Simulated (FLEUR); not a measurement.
# Sn (Fd-3m) in FLEUR: further runs, part 2 of 2

FLEUR MaX-R8.1 (later development tree).

**5. Equation of state, PBE, 33.80 Å³/atom**

Input file inp.xml:

```xml
<?xml version="1.0" encoding="UTF-8" standalone="no"?>
<fleurInput fleurInputVersion="0.39">
   <comment>
      Sn                                                                                                  
   </comment>
   <calculationSetup>
      <cutoffs Kmax="3.5" Gmax="17.5" GmaxXC="17.5" numbands="0"/>
      <scfLoop itmax="60" minDistance="0.00001" maxIterBroyd="15" imix="Anderson" alpha="0.05" precondParam="0.0" spinf="2.0" sdNocoIR="T"/>
      <coreElectrons ctail="T" frcor="F" kcrel="0" coretail_lmax="0"/>
      <xcFunctional name="pbe" relativisticCorrections="F"/>
      <magnetism jspins="1"/>
      <soc l_soc="F" theta="0.0" phi="0.0" spav="F"/>
      <expertModes spex="0" secvar="F"/>
      <geometryOptimization l_f="F" forcealpha="1.0" forcemix="BFGS" epsdisp="0.00001" epsforce="0.00001"/>
      <ldaU l_linMix="F" mixParam="0.05" spinf="1.0"/>
   </calculationSetup>
   <cell>
      <bzIntegration valenceElectrons="44.0" mode="hist" fermiSmearingEnergy="0.00183747">
         <kPointListSelection listName="default-1"/>
         <!-- k-points included here -->
         <xi:include xmlns:xi="http://www.w3.org/2001/XInclude" href="kpts.xml"> </xi:include>
      </bzIntegration>
      <!-- symmetry operations included here -->
      <xi:include xmlns:xi="http://www.w3.org/2001/XInclude" href="sym.xml"> </xi:include>
      <bulkLattice scale="1.0000000000">
         <bravaisMatrix>
            <row-1>    0.0000000000000000     6.1101323589473129     6.1101323589473129</row-1>
            <row-2>    6.1101323589473129     0.0000000000000000     6.1101323589473129</row-2>
            <row-3>    6.1101323589473129     6.1101323589473129     0.0000000000000000</row-3>
         </bravaisMatrix>
      </bulkLattice>
   </cell>
   <atomSpecies>
      <species name="Tin (Sn)" element="Sn" atomicNumber="50">
         <mtSphere radius="2.38" gridPoints="811" logIncrement="0.016"/>
         <atomicCutoffs lmax="9" lnonsphr="7"/>
         <electronConfig flipSpins="F">
            <coreConfig>(1s1/2) (2s1/2) (2p1/2) (2p3/2) (3s1/2) (3p1/2) (3p3/2) (3d3/2) (3d5/2)</coreConfig>
            <valenceConfig>(4s1/2) (4p1/2) (4p3/2) (5s1/2) (4d3/2) (4d5/2) (5p1/2) (5p3/2)</valenceConfig>
            <stateOccupation state="(5p1/2)" spinUp="0.333333" spinDown="0.333333"/>
            <stateOccupation state="(5p3/2)" spinUp="0.666667" spinDown="0.666667"/>
         </electronConfig>
         <energyParameters s="5" p="5" d="4" f="4"/>
         <lo type="SCLO" l="0" n="4" eDeriv="0"/>
         <lo type="SCLO" l="1" n="4" eDeriv="0"/>
         <lo type="SCLO" l="1" n="4" eDeriv="1"/>
         <lo type="SCLO" l="2" n="4" eDeriv="2"/>
         <lo type="SCLO" l="3" n="4" eDeriv="2"/>
      </species>
   </atomSpecies>
   <atomGroups>
      <atomGroup species="Tin (Sn)">
         <relPos label="                   1">-3.000/8.000 -3.000/8.000 -3.000/8.000</relPos>
         <relPos label="                   2">3.000/8.000 3.000/8.000 3.000/8.000</relPos>
         <force calculate="T" relaxXYZ="TTT"/>
      </atomGroup>
   </atomGroups>
   <output dos="F" band="F" slice="F">
      <checks vchk="F" cdinf="F"/>
      <bandDOS minEnergy="-.5*Htr" maxEnergy="0.5*Htr" sigma="0.015" storeEVData="T"/>
      <vacuumDOS vacdos="F" integ="F" star="F" nstars="0" locx1="0.0" locy1="0.0" locx2="0.0" locy2="0.0" nstm="0" tworkf="0.0"/>
      <unfoldingBand unfoldBand="F" supercellX="1" supercellY="1" supercellZ="1"/>
      <plotting iplot="0" polar="F">
         <plot TwoD="T" vec1="  1.0  0.0  0.0" vec2="  0.0  1.0  0.0" vec3="  0.0  0.0  1.0" zero="  0.0  0.0  0.0" file="plot"/>
      </plotting>
      <chargeDensitySlicing numkpt="0" minEigenval="0.0" maxEigenval="0.0" nnne="0" pallst="F"/>
      <specialOutput eonly="F"/>
      <moessbauerParams electricFieldGradient="T" isomerShift="T" coreHyperfine="T" valenceHyperfine="T"/>
      <magneticCircularDichroism mcd="F" energyLo="-10.0" energyUp="0.0"/>
   </output>
  <!-- We include the file relax.xml here to enable relaxations (see documentation) -->
  <xi:include xmlns:xi="http://www.w3.org/2001/XInclude" href="relax.xml"> <xi:fallback/> </xi:include>
</fleurInput>
```

The run is started by

```sh
inpgen -f crystal.txt -profile veryFastHighL
# inp.xml edited to the form shown
fleur_MPI
```

Wall time 22 s (1 thread of Arm Neoverse V1, shared host); peak memory 0.09 GiB.

Results (log left out):

* Free energy: -336282.7284 eV
* Band gap on the k mesh: none (metal or under the smearing width)
* Valence electrons inside the program's atomic spheres: Sn 19.65 (radii Sn 2.38 bohr)

Caveat: the plane-wave cutoff is short for the semicore states, which can make moduli rough.

**6. Equation of state, PBE, 35.16 Å³/atom (volume scaled by 1.04)**

Edit inp.xml of step 5 so:

```diff
@@ -24,3 +24,3 @@
       <xi:include xmlns:xi="http://www.w3.org/2001/XInclude" href="sym.xml"> </xi:include>
-      <bulkLattice scale="1.0000000000">
+      <bulkLattice scale="1.0131594038">
          <bravaisMatrix>
```

Potentials or basis: all-electron, FLAPW.

The run is started by

```sh
inpgen -f crystal.txt -profile veryFastHighL
# inp.xml edited to the form shown
fleur_MPI
```

It took 22 s on 1 thread of Arm Neoverse V1, shared host; peak memory 0.09 GiB.

It converged, with:

```yaml
Free_energy: -336282.7706 eV
Band_gap_on_the_k_mesh: none (metal or under the smearing width)
Valence_electrons_inside_the_program's_atomic_spheres: Sn 19.63 (radii Sn 2.38 bohr)
```

Caveat: the plane-wave cutoff is short for the semicore states, which can make moduli rough.

**7. Equation of state, PBE, 35.83 Å³/atom (volume scaled by 1.06)**

Edit inp.xml of step 6 so:

```diff
@@ -24,3 +24,3 @@
       <xi:include xmlns:xi="http://www.w3.org/2001/XInclude" href="sym.xml"> </xi:include>
-      <bulkLattice scale="1.0131594038">
+      <bulkLattice scale="1.0196128224">
          <bravaisMatrix>
```

The run is started by

```sh
inpgen -f crystal.txt -profile veryFastHighL
# inp.xml edited to the form shown
fleur_MPI
```

Run time: 23 s. Hardware: 1 thread of Arm Neoverse V1, shared host; peak memory 0.09 GiB.

The run converged. Its results:

* Free energy: -336282.7861 eV
* Band gap on the k mesh: none (metal or under the smearing width)
* Valence electrons inside the program's atomic spheres: Sn 19.61 (radii Sn 2.38 bohr)

Caveat: the plane-wave cutoff is short for the semicore states, which can make moduli rough.

**8. Equation of state, PBE**

Potentials or basis: all-electron, FLAPW.

This step only gathers the single runs of the series.

Results:

```
Equilibrium volume : 38.33 Å³/atom (rough: see the caveat)
Bulk modulus       : 9.0 GPa (rough)
```

Energy against volume, from the lowest point:
| volume (Å³/atom) | energy (meV/atom) |
| --- | --- |
| 31.775 | 101.13 |
| 32.451 | 71.73 |
| 33.803 | 28.84 |
| 35.155 | 7.74 |
| 35.831 | 0.00 |

Caveat: the fit is doubtful: noisy points or a state that changes with volume; the minimum lies near or beyond the end of the volumes run; the plane-wave cutoff is short for the semicore states, which can make moduli rough.
